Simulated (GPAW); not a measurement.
# CrB4 (Immm) in GPAW: notebook

Runs on CrB4. Level: PBEsol+U. Tasks: single point.

All numbers are computed with GPAW 26.7.0; they aren't measurements. Logs are shortened: lines on timing, memory, paths and dates and some standing lists are left out, and cuts for length are marked. The log counts tension as positive stress, the text compression.

## Step 1: The structure

The structure is orthorhombic, space group Immm (No. 71). The conventional cell has a = 2.872 Å, b = 4.748 Å, c = 5.486 Å, α = 90.00°, β = 90.00°, γ = 90.00°. Around Cr (site symmetry mmm) lie 12 B at 2.10 to 2.22 Å. B (site symmetry m) has 4 B at 1.71 to 1.85 Å as nearest neighbours.

## Step 2: Single point, PBEsol+U, collinear spin, ferromagnetic start

Input file run.py:

```python
from ase import Atoms
from ase.dft.bandgap import bandgap
from ase.io import write
from ase.units import Bohr, GPa
from gpaw import GPAW, PW, setup_paths
from gpaw.elf import elf_from_dft_calculation

setup_paths.insert(0, '.')

atoms = Atoms(['Cr', 'B', 'B', 'B', 'B'],
              cell=[[-1.43585, 2.3741, 2.7428],
                    [1.43585, -2.3741, 2.7428],
                    [1.43585, 2.3741, -2.7428]],
              scaled_positions=[[0.0, 0.0, 0.0],
                                [0.5374, 0.3441, 0.1933],
                                [0.4626, 0.6559, 0.8067],
                                [0.8492, 0.6559, 0.1933],
                                [0.1508, 0.3441, 0.8067]],
              pbc=True)
atoms.set_initial_magnetic_moments([4.5, 0.0, 0.0, 0.0, 0.0])

calc = GPAW(mode=PW(800),
            xc='PBEsol',
            kpts={'size': (8, 8, 8), 'gamma': True},
            occupations={'name': 'fermi-dirac', 'width': 0.05},
            setups={'Cr': ':d,5.0'},
            nbands=22,
            convergence={'density': 1e-05, 'energy': 1e-05},
            maxiter=150,
            txt='gpaw.txt')
atoms.calc = calc
energy = atoms.get_potential_energy()
forces = atoms.get_forces()
stress = atoms.get_stress()
calc.write('gs.gpw')
write('result.traj', atoms)
print(f'Energy: {energy:.6f} eV')
print('Forces (eV/A):')
print(forces.round(4))
print('Stress (GPa):', (stress / GPa).round(3))
print('Moments:', calc.get_magnetic_moments().round(3))
print('Fermi level:', round(calc.get_fermi_level(), 4), 'eV')
print(f'Gap: {bandgap(calc)[0]:.4f} eV, direct: {bandgap(calc, direct=True)[0]:.4f} eV')

# fields on the real-space grid
write('density.cube', atoms, data=calc.get_pseudo_density() * Bohr**3)
write('potential.cube', atoms, data=calc.get_electrostatic_potential())
write('spin.cube', atoms, data=(calc.get_pseudo_density(spin=0) - calc.get_pseudo_density(spin=1)) * Bohr**3)
write('elf.cube', atoms, data=elf_from_dft_calculation(calc).data)
```

Potentials or basis: PAW data sets generated in the run's folder for this functional, pw.

On the command line:

```console
> gpaw-setup -f PBEsol B Cr
> OMP_NUM_THREADS=1 python run.py
```

gpaw.txt:

```text
__  _  _
 | _ |_)|_||  |
 |__||  | ||/\| - 26.7.0

Input parameters:
  mode=PW(ecut=800.0),
  convergence={'density': 1e-05, 'energy': 1e-05},
  kpts=MonkhorstPack(size=(8, 8, 8), gamma=True),
  maxiter=150,
  nbands=22,
  occupations=Occupations(name='fermi-dirac', width=0.05),
  setups={'Cr': ':d,5.0'},
  xc=XC(name='PBEsol')

Diagonalizing LCAO Hamiltonian
Converting LCAO to pw mode

       B

       B
           B

       Cr  B

Atoms  # Å, Bohr magnetons
|   | symbol |        x |        y |         z |    initial magnetic moments |
|---|--------|----------|----------|-----------|-----------------------------|
| 0 |     Cr | 0.000000 | 0.000000 |  0.000000 | ( 0.0000,  0.0000,  4.5000) |
| 1 |      B | 0.000000 | 0.917827 |  1.887595 | ( 0.0000,  0.0000,  0.0000) |
| 2 |      B | 1.435850 | 1.456273 |  0.855205 | ( 0.0000,  0.0000,  0.0000) |
| 3 |      B | 0.000000 | 0.917827 |  3.598005 | ( 0.0000,  0.0000,  0.0000) |
| 4 |      B | 1.435850 | 1.456273 | -0.855205 | ( 0.0000,  0.0000,  0.0000) |

Unit cell  # Å
| periodic |         x |         y |         z |  lengths |     angles |
|----------|-----------|-----------|-----------|----------|------------|
|      yes | -1.435850 |  2.374100 |  2.742800 | 3.901406 | 136.811160 |
|      yes |  1.435850 | -2.374100 |  2.742800 | 3.901406 | 105.034257 |
|      yes |  1.435850 |  2.374100 | -2.742800 | 3.901406 |  90.659003 |

Number of symmetries: 8
Symmetry operations  # r_c * U_cc + t_c -> r_c
|   | kind |            matrix            |
|---|------|------------------------------|
| 0 |  σ   |  1, 1, 1,  0, 0,-1,  0,-1, 0 |
| 1 |  E   |  1, 0, 0,  0, 1, 0,  0, 0, 1 |
| 2 |  C2  |  0, 1, 0,  1, 0, 0, -1,-1,-1 |
| 3 |  C2  |  0, 0, 1, -1,-1,-1,  1, 0, 0 |
| 4 |  σ   |  0, 0,-1,  1, 1, 1, -1, 0, 0 |
| 5 |  σ   |  0,-1, 0, -1, 0, 0,  1, 1, 1 |
| 6 |  i   | -1, 0, 0,  0,-1, 0,  0, 0,-1 |
| 7 |  C2  | -1,-1,-1,  0, 0, 1,  0, 1, 0 |

BZ-sampling:
  Number of BZ points: 512
  Number of IBZ points: 95

  Monkhorst-Pack size: [8, 8, 8]
  Monkhorst-Pack shift: [0.0625, 0.0625, 0.0625]

K-points  # in reciprocal-cell coordinates
|     |                                coordinates |     weight |
|-----|--------------------------------------------|------------|
|   0 | (  0.00000000,   0.00000000,   0.00000000) | 0.00195312 |
|   1 | (  0.12500000,  -0.12500000,  -0.12500000) | 0.00390625 |
|   2 | (  0.12500000,  -0.12500000,   0.00000000) | 0.00781250 |
|   3 | (  0.12500000,  -0.12500000,   0.12500000) | 0.00390625 |
|   4 | (  0.12500000,   0.00000000,  -0.12500000) | 0.00781250 |
|   5 | (  0.12500000,   0.00000000,   0.00000000) | 0.00781250 |
|   6 | (  0.12500000,   0.12500000,  -0.12500000) | 0.00390625 |
|   7 | (  0.25000000,  -0.25000000,  -0.25000000) | 0.00390625 |
|   8 | (  0.25000000,  -0.25000000,  -0.12500000) | 0.00781250 |
|   9 | (  0.25000000,  -0.25000000,   0.00000000) | 0.00781250 |
| ... |                                            |            |
|  94 | (  0.50000000,   0.50000000,   0.50000000) | 0.00195312 |

Plane wave coefficients: 1956
Cutoff: 800.0 eV

Spin-components: 2 (collinear spins)
Bands:           22
Projectors:      26
Spin-degeneracy: 1
Datatype:        complex128

Parallelization:
  kpt:    1
  domain: 1
  band:   1

Density:
  Valence electrons: 18.0
  Components: 2
  Grid points: [27 27 27]
  Charge: 0.0  # |e|

Potential:
  Grid points: [27 27 27]

species:
  Cr:
    name:    Chromium
    Z:       24.0
    valence: 6
    core:    18
    charge:  0.0  # [|e|]
    Hubbard: {U: 5.0,  # eV
              l: 2,
              scale: True}
    compensation charges:
      type: gauss
      rc: 0.35  # [Å]
      lmax: 2
    cutoffs:
      filter: 2.14  # [Å]
      core: 3.04  # [Å]
    projectors
    | kind |    occ | energy [eV] | rcut [Å] |
    |------|--------|-------------|----------|
    |   4s |  1.000 |      -4.015 |    1.164 |
    |   4p |  0.000 |      -0.955 |    1.217 |
    |   3d |  5.000 |      -2.928 |    1.111 |
    |    s |        |      23.196 |    1.164 |
    |    p |        |      26.257 |    1.217 |
    |    d |        |      24.283 |    1.111 |

    Using partial waves for Cr as LCAO basis

  B:
    name:    Boron
    Z:       5.0
    valence: 3
    core:    2
    charge:  0.0  # [|e|]
    compensation charges:
      type: gauss
      rc: 0.20  # [Å]
      lmax: 2
    cutoffs:
      filter: 1.14  # [Å]
      core: 1.42  # [Å]
    projectors
    | kind |    occ | energy [eV] | rcut [Å] |
    |------|--------|-------------|----------|
    |   2s |  2.000 |      -9.361 |    0.635 |
    |   2p |  1.000 |      -3.555 |    0.635 |
    |    s |        |      17.850 |    0.635 |
    |    p |        |      23.657 |    0.635 |
    |    d |        |       0.000 |    0.635 |

    Using partial waves for B as LCAO basis

Reference energy: -31216.553494  # eV

eigensolver:
  PPCG
  Converge bands: occupied
  niter=2

density mixing:
  MSR1-Mixer
  Pratt-step length: 0.05
  Maximum mixing coefficient: 0.75
  Old densities: 10
  SVD Regularization: 0.005
  Good broyden scale: 1.0
  Trust region scale: 1.0
  Backstep threshold: 4.0
  History deletion threshold: 6.0
  Fourier metric: weight=20.0, sigma=0.015

occupation numbers:
  Fermi-Dirac:
    width: 0.0500  # eV

poisson solver:
  ecut: 6400.0  # eV

xc functional:
  name: PBEsol with 2 nearest neighbor stencil

convergence criteria:
- Maximum integral of absolute [dens]ity change: 1e-05 electrons / valence electron
- Maximum [total energy] change in last 3 cyles: 1e-05 eV / valence electron
- Maximum integral of absolute [eigenst]ate change: 4e-08 eV^2 / valence electron
maximum number of iterations: 150

SCF iterations
|iter     | |      energy | eigst |  dens |  magmom |
|---------|-|-------------|-------|-------|---------|
|iter:   1| |  -34.613899 | +0.31 |       |  +4.4952|
|iter:   2| |  -34.593638 | -1.38 | -0.63 |  +4.3921|
|iter:   3| |  -34.664286 | -1.51 | -0.65 |  +2.8773|
|iter:   4| |  -34.821445 | -1.85 | -1.12 |  +2.4709|
|iter:   5| |  -34.732835 | -2.33 | -1.23 |  +2.3511|
|iter:   6| |  -34.789741 | -3.02 | -1.53 |  +2.0062|
|iter:   7| |  -34.815806 | -3.64 | -1.98 |  +1.8404|
|iter:   8| |  -34.824713 | -3.68 | -2.05 |  +1.7563|
|iter:   9| |  -34.825404 | -4.75 | -2.44 |  +1.8044|
|iter:  10| |  -34.825481 | -5.68 | -3.01 |  +1.8049|
|iter:  11| |  -34.825501c| -6.48 | -3.45 |  +1.8054|
|iter:  12| |  -34.825516c| -6.89 | -3.79 |  +1.8051|
|iter:  13| |  -34.825518c| -7.82c| -4.15 |  +1.8044|
|iter:  14| |  -34.825520c| -7.57c| -4.59 |  +1.8041|
|iter:  15| |  -34.825520c| -8.08c| -5.10c|  +1.8041|

Converged in 15 steps
Energy contributions relative to reference atoms: (reference = -31216.553494)

Energy contributions:
  Kinetic:          33.076158
  Coulomb:         -29.762234
  Zero:              0.268912
  External:          0.000000
  Xc:              -38.404087
  Entropy:          -0.008540
  Spinorbit:         0.000000
  ----------------------------
  Free energy:     -34.829790
  Extrapolated:    -34.825520

dipole moment: (-3.514044, -5.810281, -6.712623)  # |e|*Ang

Total magnetic moment: (0.000000, 0.000000, 1.804112)

Local magnetic moments
|        x |        y |         z |
|----------|----------|-----------|
| 0.000000 | 0.000000 |  2.334960 |  # Cr   0
| 0.000000 | 0.000000 | -0.052732 |  # B    1
| 0.000000 | 0.000000 | -0.052732 |  # B    2
| 0.000000 | 0.000000 | -0.052732 |  # B    3
| 0.000000 | 0.000000 | -0.052732 |  # B    4

Fermi level: 11.035
Eigenvalues  # (at kpt = [0.000, 0.000, 0.000])
| band index |      eig [eV] | occ [0-1] |      eig [eV] | occ [0-1] |
|------------|---------------|-----------|---------------|-----------|
|          0 |        -3.927 |     1.000 |        -4.047 |     1.000 |
|          1 |         2.554 |     1.000 |         2.809 |     1.000 |
|          2 |         4.090 |     1.000 |         4.545 |     1.000 |
|          3 |         4.653 |     1.000 |         5.313 |     1.000 |
|          4 |         5.224 |     1.000 |         5.934 |     1.000 |
|          5 |         5.577 |     1.000 |         6.750 |     1.000 |
[... 8 lines left out ...]
|         14 |        15.472 |     0.000 |        17.037 |     0.000 |
|         15 |        16.863 |     0.000 |        17.454 |     0.000 |
|        ... |               |           |               |           |
|         21 |        21.804 |     0.000 |        25.902 |     0.000 |

No gap
No difference between direct/indirect transitions

Forces  # eV/Ang
|       x |        y |        z |
|---------|----------|----------|
| 0.00000 |  0.00000 |  0.00000 |  # Cr   0
| 0.00000 | -0.06111 | -0.76996 |  # B    1
| 0.00000 |  0.06111 |  0.76996 |  # B    2
| 0.00000 | -0.06111 |  0.76996 |  # B    3
| 0.00000 |  0.06111 | -0.76996 |  # B    4

Stress tensor  # eV/Ang^3
|         x |         y |         z |
|-----------|-----------|-----------|
| -0.137701 | -0.000000 |  0.000000 |
| -0.000000 | -0.079761 |  0.000000 |
|  0.000000 |  0.000000 | -0.046369 |

# Writing to gs.gpw (mode='')
```

It took 5.5 min on 1 thread of Arm Neoverse V1, shared host; peak memory 0.35 GiB.

Results:

```
Free energy            : -34.8298 eV
Pressure               : 14.1 GPa
Largest force          : 0.772 eV/Å
Band gap on the k mesh : none (metal or under the smearing width)
Net moment             : 1.80 μB per cell
Site moments           : Cr +2.33; B -0.05 μB
```

Forces on the atoms (eV/Å):
```
Cr   0.000  0.000  0.000
B    0.000 -0.061 -0.770
B    0.000  0.061  0.770
B    0.000 -0.061  0.770
B    0.000  0.061 -0.770
```

Levels at points of the mesh, in eV from the Fermi level:
Spin up:
```csv
k point,band 6,band 7,band 8,band 9,band 10,band 11,band 12,band 13,band 14,band 15
"(0.00, 0.00, 0.00)",-5.46,-5.05,-4.00,-3.57,2.01,2.18,3.19,3.60,3.70,4.44
"(0.50, 0.00, 0.00)",-4.87,-4.21,-3.21,-2.87,-0.12,0.56,2.29,2.98,5.65,6.78
"(0.50, 0.00, 0.50)",-5.46,-5.21,-4.81,-4.09,-2.89,0.90,1.84,2.40,5.02,6.32
"(0.50, 0.50, 0.00)",-5.67,-5.00,-4.11,-3.41,-2.13,0.65,0.80,3.65,3.97,5.68
"(0.50, 0.50, 0.50)",-3.98,-2.91,-2.64,-2.54,-2.08,-0.27,2.73,2.76,6.96,9.05
```
Spin down:
```
           k point  band 4  band 5  band 6  band 7  band 8  band 9  band 10  band 11  band 12  band 13
(0.00, 0.00, 0.00)   -5.72   -5.10   -4.28   -2.07   -1.67    1.76     3.51     4.41     4.51     5.55
(0.50, 0.00, 0.00)   -5.93   -3.41   -3.12   -2.67   -0.35   -0.07     2.19     4.17     4.40     5.36
(0.50, 0.00, 0.50)   -5.82   -5.61   -4.46   -4.18   -3.87   -0.56     3.72     4.37     4.82     5.26
(0.50, 0.50, 0.00)   -6.91   -6.22   -5.09   -4.27   -0.33    0.26     1.00     4.00     4.75     5.17
(0.50, 0.50, 0.50)   -8.52   -2.85   -0.77   -0.55   -0.50    0.93     2.34     2.41     2.92     3.01
```

Caveat: a cell with one magnetic atom can't hold antiferromagnetic order, which such compounds often take; the U is typed as a test and isn't derived for this compound. The state reached can hang on the start; a lower one may exist.

## Step 3: Single point, PBEsol+U, collinear spin, ferromagnetic start

Edit run.py of step 2 so:

```diff
@@ -19,3 +19,3 @@
               pbc=True)
-atoms.set_initial_magnetic_moments([4.5, 0.0, 0.0, 0.0, 0.0])
+atoms.set_initial_magnetic_moments([3.0, 0.0, 0.0, 0.0, 0.0])
```

Potentials or basis: PAW data sets generated in the run's folder for this functional, pw.

On the command line:

```console
> gpaw-setup -f PBEsol B Cr
> OMP_NUM_THREADS=1 python run.py
```

Run time: 5.3 min. Hardware: 1 thread of Arm Neoverse V1, shared host; peak memory 0.35 GiB.

Results (log left out):

* Free energy: -34.8298 eV
* Pressure: 14.1 GPa
* Largest force: 0.772 eV/Å
* Band gap on the k mesh: none (metal or under the smearing width)
* Net moment: 1.80 μB per cell
* Site moments: Cr +2.33; B -0.05 μB

Forces in eV/Å, atoms in the order of the input:
```
Cr   0.000  0.000  0.000
B    0.000 -0.061 -0.770
B    0.000  0.061  0.770
B    0.000 -0.061  0.770
B    0.000  0.061 -0.770
```

Stress tensor (GPa, compression positive):
```
22.06  0.00  0.00
 0.00 12.78  0.00
 0.00  0.00  7.43
```

Levels at points of the mesh, in eV from the Fermi level:
Spin up:
```csv
k point,band 8,band 9,band 10,band 11,band 12,band 13
"(0.00, 0.00, 0.00)",-4.00,-3.57,2.01,2.18,3.19,3.60
"(0.50, 0.00, 0.00)",-3.21,-2.87,-0.12,0.56,2.29,2.98
"(0.50, 0.00, 0.50)",-4.81,-4.09,-2.89,0.90,1.84,2.40
"(0.50, 0.50, 0.00)",-4.11,-3.41,-2.12,0.65,0.80,3.65
"(0.50, 0.50, 0.50)",-2.64,-2.54,-2.08,-0.27,2.73,2.76
```
Spin down:
```tsv
k point	band 6	band 7	band 8	band 9	band 10	band 11
(0.00, 0.00, 0.00)	-4.28	-2.07	-1.67	1.76	3.51	4.41
(0.50, 0.00, 0.00)	-3.12	-2.67	-0.35	-0.07	2.19	4.17
(0.50, 0.00, 0.50)	-4.46	-4.18	-3.87	-0.56	3.72	4.37
(0.50, 0.50, 0.00)	-5.09	-4.27	-0.33	0.26	1.00	4.00
(0.50, 0.50, 0.50)	-0.77	-0.55	-0.50	0.93	2.34	2.41
```

Caveat: a cell with one magnetic atom can't hold antiferromagnetic order, which such compounds often take; the U is typed as a test and isn't derived for this compound. The state reached can hang on the start; a lower one may exist.
